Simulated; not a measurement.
# AlIr: what symmetry allows forces and stress to be

```xyz
2
Lattice="2.9946 0.0000 0.0000 0.0000 2.9946 0.0000 0.0000 0.0000 2.9946" Properties=species:S:1:pos:R:3 pbc="T T T"
Al    0.3750    0.0000    0.0000
Ir    1.4973    1.4973    1.4973
```

The calculation used DFT PBE, scalar-relativistic, plane waves, PAW.

Settings: cutoff 420 eV, Γ-centred mesh 12×12×12 on the computed 2-atom cell, Gaussian smearing of 0.10 eV; no spin polarisation.

This distorted cell has space group P4mm, with 8 operations.

Question: Without a calculation: in which directions can each atom feel a force?

Answer: A force must be left unchanged by every operation that keeps its atom in place, so it lies in the space that those operations leave fixed. Atoms that the group maps onto each other feel forces of one size.
| atom | site symmetry | operations at the site | equivalent to atom | allowed force (Cartesian) |
| --- | --- | --- | --- | --- |
| Al1 | 4mm | 8 | 1 | along (1.00, 0.00, 0.00) |
| Ir2 | 4mm | 8 | 2 | along (1.00, 0.00, 0.00) |

That leaves 2 independent force components of 6, tied by 1 condition that the forces sum to zero, so 1 remains. A relaxation in this cell that keeps the symmetry moves the atoms in these directions alone.

Question: And the stress tensor?

Answer: It must be invariant under the point group, which leaves 2 independent components: yz, xz, xy vanish; yy = zz.

Question: Do the computed values obey this?

Answer: Yes. Forces (eV/Å):
```
Al1 -2.867  0.000  0.000
Ir2  2.867  0.000  0.000
```

Stress (GPa, compression positive, xx yy zz yz xz xy): 10.89 20.18 20.18 0.00 0.00 0.00. The program imposes the same operations on density, forces and stress, so this confirms the analysis and is no independent test of the calculation.

Spin–orbit coupling is left out, which can shift energies with elements as heavy as these.

Run time: the PBE single point behind this (2 atoms in its input) took 7.4 s of wall time on one thread (processor not recorded). The program was a development build.
